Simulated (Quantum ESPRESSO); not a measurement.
# EuN (Fm-3m) in Quantum ESPRESSO: single point with PBE

Aim: the single point of EuN with PBE.

Program: Quantum ESPRESSO 7.5. These are calculated values, not measurements. Logs are shortened: lines on timing, memory, paths and dates and some standing lists are left out, and cuts for length are marked.

## 1. The structure

The structure is cubic, space group Fm-3m (No. 225). The conventional cell has a = 5.014 Å, b = 5.014 Å, c = 5.014 Å, α = 90.00°, β = 90.00°, γ = 90.00°. Eu (site symmetry m-3m) is surrounded by 6 N at 2.51 Å. Around N (site symmetry m-3m) lie 6 Eu at 2.51 Å.

## 2. Single point, PBE, collinear spin, ferromagnetic start

Contents of run.py:

```python
import numpy as np
from ase.calculators.espresso import Espresso, EspressoProfile
from ase.io import read

atoms = read('POSCAR')
atoms.set_initial_magnetic_moments([7.0, 0.0])

input_data = {
    'control': {'calculation': 'scf', 'prefix': 'pwscf', 'outdir': './tmp', 'tprnfor': True, 'tstress': True, 'disk_io': 'nowf'},
    'system': {'ecutwfc': 60.0, 'ecutrho': 480.0, 'nbnd': 21, 'occupations': 'smearing', 'smearing': 'fd', 'degauss': 0.00367493, 'nspin': 2},
    'electrons': {'conv_thr': 4e-10, 'electron_maxstep': 120, 'mixing_beta': 0.3},
}
pseudopotentials = {'N': 'N.pbe-n-radius_5.UPF', 'Eu': 'Eu.paw.z_17.atompaw.wentzcovitch.v1.2.upf'}
profile = EspressoProfile(command='pw.x', pseudo_dir='pseudo')
dft = Espresso(profile=profile, input_data=input_data, pseudopotentials=pseudopotentials, kpts=(9, 9, 9), koffset=(0, 0, 0))
atoms.calc = dft

print(f'energy {atoms.get_potential_energy():.8f} eV')
print('forces (eV/A)')
print(np.round(atoms.get_forces(), 6))
print('stress (eV/A^3, Voigt)')
print(np.round(atoms.get_stress(), 8))
print(f'Fermi level {dft.get_fermi_level():.4f} eV')
```

Contents of POSCAR:

```
EuN
1.0
    0.0000000000      2.5070000000      2.5070000000
    2.5070000000      0.0000000000      2.5070000000
    2.5070000000      2.5070000000      0.0000000000
Eu N
1 1
Direct
    0.0000000000      0.0000000000      0.0000000000
    0.5000000000      0.5000000000      0.5000000000
```

Potentials or basis: SSSP 1.3 efficiency PBE.

Launch:

```sh
OMP_NUM_THREADS=1 python run.py
```

What it wrote:

```text
energy -9018.94389635 eV
forces (eV/A)
[[-0. -0.  0.]
 [ 0.  0. -0.]]
stress (eV/A^3, Voigt)
[-0.01487691 -0.01487691 -0.01487691 -0.         -0.         -0.        ]
Fermi level 13.7108 eV
```

espresso.pwi:

```text
&CONTROL
   calculation      = 'scf'
   tstress          = .true.
   tprnfor          = .true.
   outdir           = './tmp'
   prefix           = 'pwscf'
   disk_io          = 'nowf'
   pseudo_dir       = 'pseudo'
/
&SYSTEM
   nbnd             = 21
   ecutwfc          = 60.0
   ecutrho          = 480.0
   occupations      = 'smearing'
   degauss          = 0.00367493
   smearing         = 'fd'
   nspin            = 2
   starting_magnetization(1) = 7.0
   starting_magnetization(2) = 0.0
   ntyp             = 2
   nat              = 2
   ibrav            = 0
/
&ELECTRONS
   electron_maxstep = 120
   conv_thr         = 4e-10
   mixing_beta      = 0.3
/
&IONS
/
&CELL
/
&FCP
/
&RISM
/
ATOMIC_SPECIES
Eu  151.964 Eu.paw.z_17.atompaw.wentzcovitch.v1.2.upf
N  14.007 N.pbe-n-radius_5.UPF

K_POINTS automatic
9 9 9  0 0 0

CELL_PARAMETERS angstrom
0.00000000000000 2.50700000000000 2.50700000000000
2.50700000000000 0.00000000000000 2.50700000000000
2.50700000000000 2.50700000000000 0.00000000000000

ATOMIC_POSITIONS angstrom
Eu  0.0000000000 0.0000000000 0.0000000000  
N  2.5070000000 2.5070000000 2.5070000000
```

espresso.pwo:

```text
This program is part of the open-source Quantum ESPRESSO suite
     for quantum simulation of materials; please cite
         "P. Giannozzi et al., J. Phys.:Condens. Matter 21 395502 (2009);
         "P. Giannozzi et al., J. Phys.:Condens. Matter 29 465901 (2017);
         "P. Giannozzi et al., J. Chem. Phys. 152 154105 (2020);
     in publications or presentations arising from this work. More details at

Warning: card &CELL ignored
Warning: card &FCP ignored
Warning: card &RISM ignored

     file Eu.paw.z_17.atompaw.wentzcovitch.v1.2.upf: wavefunction(s)  6S 0P 5D 0D 4F 0F renormalized
     Message from routine setup:
     using ibrav=0 with symmetry is DISCOURAGED, use correct ibrav instead

     G-vector sticks info
     --------------------
     sticks:   dense  smooth     PW     G-vecs:    dense   smooth      PW
     Sum        1495     745    223                37917    13371    2229

     Using Slab Decomposition

     bravais-lattice index     =            0
     lattice parameter (alat)  =       6.6999  a.u.
     unit-cell volume          =     212.6619 (a.u.)^3
     number of atoms/cell      =            2
     number of atomic types    =            2
     number of electrons       =        22.00
     number of Kohn-Sham states=           21
     kinetic-energy cutoff     =      60.0000  Ry
     charge density cutoff     =     480.0000  Ry
     scf convergence threshold =      4.0E-10
     mixing beta               =       0.3000
     number of iterations used =            8  plain     mixing
     Exchange-correlation= PBE
                           (   1   4   3   4   0   0   0)

     celldm(1)=   6.699898  celldm(2)=   0.000000  celldm(3)=   0.000000
     celldm(4)=   0.000000  celldm(5)=   0.000000  celldm(6)=   0.000000

     crystal axes: (cart. coord. in units of alat)
               a(1) = (   0.000000   0.707107   0.707107 )
               a(2) = (   0.707107   0.000000   0.707107 )
               a(3) = (   0.707107   0.707107   0.000000 )

     reciprocal axes: (cart. coord. in units 2 pi/alat)
               b(1) = ( -0.707107  0.707107  0.707107 )
               b(2) = (  0.707107 -0.707107  0.707107 )
               b(3) = (  0.707107  0.707107 -0.707107 )

     PseudoPot. # 1 for Eu read from file:
     Eu.paw.z_17.atompaw.wentzcovitch.v1.2.upf
     Pseudo is Projector augmented-wave + core cor, Zval = 17.0
     Generated using ATOMPAW code
     Shape of augmentation charge: BESSEL
     Using radial grid of 1109 points,  8 beta functions with:
                l(1) =   0
                l(2) =   0
                l(3) =   1
                l(4) =   1
                l(5) =   2
                l(6) =   2
                l(7) =   3
                l(8) =   3
     Q(r) pseudized with 0 coefficients

     PseudoPot. # 2 for N  read from file:
     N.pbe-n-radius_5.UPF
     Pseudo is Ultrasoft + core correction, Zval =  5.0
     Generated using "atomic" code by A. Dal Corso  v.5.1
     Using radial grid of 1085 points,  4 beta functions with:
                l(1) =   0
                l(2) =   0
                l(3) =   1
                l(4) =   1
     Q(r) pseudized with 0 coefficients

     atomic species   valence    mass     pseudopotential
     Eu               17.00   151.96400     Eu( 1.00)
     N                 5.00    14.00700     N ( 1.00)

     Starting magnetic structure
     atomic species   magnetization
     Eu              0.412
     N               0.000

     48 Sym. Ops., with inversion, found

   Cartesian axes

     site n.     atom                  positions (alat units)
         1        Eu     tau(   1) = (   0.0000000   0.0000000   0.0000000  )
         2        N      tau(   2) = (   0.7071068   0.7071068   0.7071068  )

     number of k points=    35  Fermi-Dirac smearing, width (Ry)=  0.0037
                       cart. coord. in units 2pi/alat
        k(    1) = (   0.0000000   0.0000000   0.0000000), wk =   0.0013717
        k(    2) = (   0.0785674   0.0785674  -0.0785674), wk =   0.0109739
        k(    3) = (   0.1571348   0.1571348  -0.1571348), wk =   0.0109739
        k(    4) = (   0.2357023   0.2357023  -0.2357023), wk =   0.0109739
        k(    5) = (   0.3142697   0.3142697  -0.3142697), wk =   0.0109739
        k(    6) = (   0.1571348   0.0000000  -0.0000000), wk =   0.0082305
[... 27 lines left out ...]
        k(   34) = (  -0.0000000  -0.4714045   0.6285394), wk =   0.0329218
        k(   35) = (  -0.0785674  -0.3928371   0.7071068), wk =   0.0329218

     Dense  grid:    37917 G-vectors     FFT dimensions: (  48,  48,  48)

     Smooth grid:    13371 G-vectors     FFT dimensions: (  36,  36,  36)

     Generating pointlists ...
     new r_m :   0.2917 (alat units)  1.9542 (a.u.) for type    1
     new r_m :   0.2917 (alat units)  1.9542 (a.u.) for type    2

     Initial potential from superposition of free atoms

     starting charge      21.9953, renormalised to      22.0000
     Starting wfcs are   36 randomized atomic wfcs

     Self-consistent Calculation

     iteration #  1     ecut=    60.00 Ry     beta= 0.30
     Davidson diagonalization with overlap
     ethr =  1.00E-02,  avg # of iterations =  2.5

     total energy              =    -662.60337393 Ry
     estimated scf accuracy    <       0.75789956 Ry

     total magnetization       =     6.00 Bohr mag/cell
     absolute magnetization    =     6.41 Bohr mag/cell

     iteration #  2     ecut=    60.00 Ry     beta= 0.30
     Davidson diagonalization with overlap
     ethr =  3.44E-03,  avg # of iterations =  1.8

     total energy              =    -662.66280954 Ry
     estimated scf accuracy    <       0.85147016 Ry

     total magnetization       =     7.24 Bohr mag/cell
     absolute magnetization    =     7.27 Bohr mag/cell
[... 131 lines left out ...]
     iteration # 16     ecut=    60.00 Ry     beta= 0.30
     Davidson diagonalization with overlap
     ethr =  5.62E-12,  avg # of iterations =  3.9

     total energy              =    -662.88020785 Ry
     estimated scf accuracy    <          1.2E-09 Ry

     total magnetization       =     6.00 Bohr mag/cell
     absolute magnetization    =     6.79 Bohr mag/cell

     iteration # 17     ecut=    60.00 Ry     beta= 0.30
     Davidson diagonalization with overlap
     ethr =  5.35E-12,  avg # of iterations =  2.0

     Magnetic moment per site  (integrated on atomic sphere of radius R)
     atom   1 (R=0.292)  charge= 13.5201  magn=  6.1355
     atom   2 (R=0.292)  charge=  5.2955  magn= -0.3920

     End of self-consistent calculation

 ------ SPIN UP ------------

          k = 0.0000 0.0000 0.0000 (  1687 PWs)   bands (ev):

   -26.9846  -5.0599  -5.0599  -5.0599   1.2737  12.4080  12.4080  12.4080
    13.1304  13.4271  13.4271  13.4271  15.1560  15.1560  15.1560  16.9055
    16.9055  16.9055  17.5521  19.1095  19.1095

          k = 0.0786 0.0786-0.0786 (  1684 PWs)   bands (ev):

   -26.9713  -5.2542  -5.0722  -5.0722   1.5111  12.1809  12.3544  12.3544
    13.1367  13.3932  13.3932  13.4280  14.5212  14.7128  14.7128  17.1169
    17.2621  17.2621  18.3204  19.7926  19.7926

          k = 0.1571 0.1571-0.1571 (  1657 PWs)   bands (ev):

   -26.9376  -5.6976  -5.1030  -5.1030   2.0699  11.4878  12.1807  12.1807
    13.1618  13.3228  13.3228  13.4304  13.8329  14.0261  14.0261  17.5612
    18.1357  18.1357  19.7348  21.2799  21.2799

          k = 0.2357 0.2357-0.2357 (  1670 PWs)   bands (ev):
[... 179 lines left out ...]
          k =-0.0000-0.4714 0.6285 (  1668 PWs)   bands (ev):

   -26.8342  -5.9214  -5.7327  -5.4524   2.0288  11.8088  12.4796  12.7779
    13.2457  13.3171  13.3483  13.3901  13.4010  13.4278  13.8290  16.5475
    19.6519  21.3806  21.9384  22.9180  25.6396

          k =-0.0786-0.3928 0.7071 (  1673 PWs)   bands (ev):

   -26.8356  -5.8986  -5.7137  -5.5048   2.1576  11.5563  12.5662  12.5909
    13.2644  13.2864  13.3487  13.3625  13.4245  13.4648  13.6620  17.4821
    18.5900  21.3065  22.0138  23.2435  25.9800

 ------ SPIN DOWN ----------

          k = 0.0000 0.0000 0.0000 (  1687 PWs)   bands (ev):

   -24.2073  -2.9434  -2.9434  -2.9434   0.8718  13.1346  13.1346  13.1346
    17.3897  17.7704  17.7704  17.7704  18.0695  18.1047  18.1047  18.1047
    18.4210  18.4210  18.4210  20.0225  20.0225

          k = 0.0786 0.0786-0.0786 (  1684 PWs)   bands (ev):

   -24.1906  -3.2444  -2.9565  -2.9565   1.1897  12.6505  12.8845  12.8845
    17.0774  17.7191  17.7191  17.9230  18.1064  18.1717  18.1717  18.5138
    18.5149  18.5149  18.8267  20.6746  20.6746

          k = 0.1571 0.1571-0.1571 (  1657 PWs)   bands (ev):

   -24.1478  -3.8642  -2.9893  -2.9893   1.8564  11.6537  12.3360  12.3360
    16.9369  17.6814  17.6814  17.9719  18.0267  18.0267  18.1106  19.0256
    19.2782  19.2782  20.0700  22.0804  22.0804

          k = 0.2357 0.2357-0.2357 (  1670 PWs)   bands (ev):
[... 179 lines left out ...]
          k =-0.0000-0.4714 0.6285 (  1668 PWs)   bands (ev):

   -24.0165  -3.9911  -3.8398  -3.4427   1.6604  11.8517  12.6713  12.8296
    16.2832  17.5354  17.7587  17.8224  17.8699  18.0179  18.0975  18.5670
    20.6107  22.1890  23.2207  23.8633  26.3392

          k =-0.0786-0.3928 0.7071 (  1673 PWs)   bands (ev):

   -24.0183  -4.0223  -3.7406  -3.5453   1.8278  11.5267  12.6258  12.7549
    16.8620  17.3430  17.7862  17.7956  17.8931  18.0176  18.0482  18.9446
    19.6591  22.1479  23.2982  24.2090  26.5831

     the Fermi energy is    13.7108 ev

!    total energy              =    -662.88020785 Ry
     estimated scf accuracy    <          1.7E-10 Ry
     smearing contrib. (-TS)   =      -0.00173465 Ry
     internal energy E=F+TS    =    -662.87847320 Ry

     The total energy is F=E-TS. E is the sum of the following terms:
     one-electron contribution =     -54.13561679 Ry
     hartree contribution      =      46.61069847 Ry
     xc contribution           =     -26.59023708 Ry
     ewald contribution        =    -171.49196814 Ry
     one-center paw contrib.   =    -457.27134966 Ry

     total magnetization       =     6.00 Bohr mag/cell
     absolute magnetization    =     6.79 Bohr mag/cell

     convergence has been achieved in  17 iterations

     Forces acting on atoms (cartesian axes, Ry/au):

     atom    1 type  1   force =    -0.00000000   -0.00000000    0.00000000
     atom    2 type  2   force =     0.00000000    0.00000000   -0.00000000

     Total force =     0.000000     Total SCF correction =     0.000000

     Computing stress (Cartesian axis) and pressure

          total   stress  (Ry/bohr**3)                   (kbar)     P=       23.83
   0.00016203   0.00000000   0.00000000           23.83        0.00        0.00
   0.00000000   0.00016203   0.00000000            0.00       23.83        0.00
   0.00000000   0.00000000   0.00016203            0.00        0.00       23.83

=------------------------------------------------------------------------------=
   JOB DONE.
=------------------------------------------------------------------------------=
```

It took 1.8 min on 1 thread of Arm Neoverse V2, shared host; peak memory 0.44 GiB.

Results:

```
Free energy                                           : -9018.9447 eV
Pressure                                              : 2.4 GPa
Band gap on the k mesh                                : none (metal or under the smearing width)
Net moment                                            : 6.00 μB per cell
Absolute moment                                       : 6.79 μB per cell
Site moments                                          : Eu +6.14; N -0.39 μB
Valence electrons inside the program's atomic spheres : Eu 13.52; N 5.30
```

Caveat: spin-orbit coupling is left out, which moves the levels of the heavy elements; a cell with one magnetic atom can't hold antiferromagnetic order, which such compounds often take; without U or exact exchange the f levels are misplaced, which can close gaps and shift moments and volumes. With open d or f shells a metallic result of PBE can be an artefact of self-interaction; +U or a hybrid may open a gap.

## 3. The reference run

An earlier run on the cell as given: functional PBE; potentials or basis SSSP 1.3 efficiency PBE; cutoff 816 eV; density cutoff 6531 eV; k mesh 9 × 9 × 9; occupations fermi-dirac, width 0.05 eV; collinear spin, ferromagnetic start; starting moments [7.0, 0.0] μB.

- Pressure: 2.4 GPa
- Band gap on the k mesh: none (metal or under the smearing width)
- Net moment: 6.00 μB per cell
- Absolute moment: 6.79 μB per cell
- Site moments: Eu +6.14; N -0.39 μB
- Valence electrons inside the program's atomic spheres: Eu 13.52; N 5.30
